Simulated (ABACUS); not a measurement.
SiOs under changes of volume

One of the cells (12.677 Å³/atom); the others are scaled copies at fixed shape and fractional positions:

```
Os Si
1.0
     2.93779    0.00000    0.00000
     0.00000    2.93779    0.00000
     0.00000    0.00000    2.93779
Os Si
1 1
Direct
  0.00000 0.00000 0.00000
  0.50000 0.50000 0.50000
```

The cell comes from a database or a generator and needn't be the stable form of this composition.

```yaml
Program: ABACUS 3.10.1
Functional: PBE
Potentials_or_basis: PseudoDojo NC SR 0.4.1 PBE standard
Cutoff: 1007 eV
Density_cutoff: 4027 eV
Basis: plane waves
k_mesh: 9 × 9 × 9
Occupations: fermi-dirac, width 0.05 eV
Spin: no spin polarisation
```

```csv
volume (Å³/atom),energy over the lowest point (meV/atom),pressure (GPa)
11.917,85.71,29.0
12.170,?,?
12.424,20.06,13.0
12.677,4.95,6.3
12.931,0.00,0.2
13.185,4.00,-5.1
13.438,15.84,-9.8
```

Problem. What does the run at 12.170 Å³/atom give?

Solution. Energy over the lowest point 46.54 meV/atom; pressure 20.6 GPa.

Worked out: A Birch-Murnaghan fit of order 3 (a polynomial in V^(-2/3)) to the other rows has its minimum at 12.94 Å³/atom with B0 = V·E''(V) = 287 GPa and B' = 5.1. It gives 46.52 meV/atom at 12.170 Å³/atom, against the run's 46.54, and -dE/dV = 20.6 GPa, against 20.6.

Energies are extrapolated to zero smearing.

Cost: 7 timed runs behind this (PBE equation of state; inputs of 2 atoms) took 2.1 to 3 s of wall time each (median 2.2 s), on 4 MPI ranks of Intel Xeon Platinum 8488C (Sapphire Rapids). Launch command: `OMP_NUM_THREADS=1 mpirun -np 4 abacus > log`. The hosts were shared with other jobs, which can slow a run.
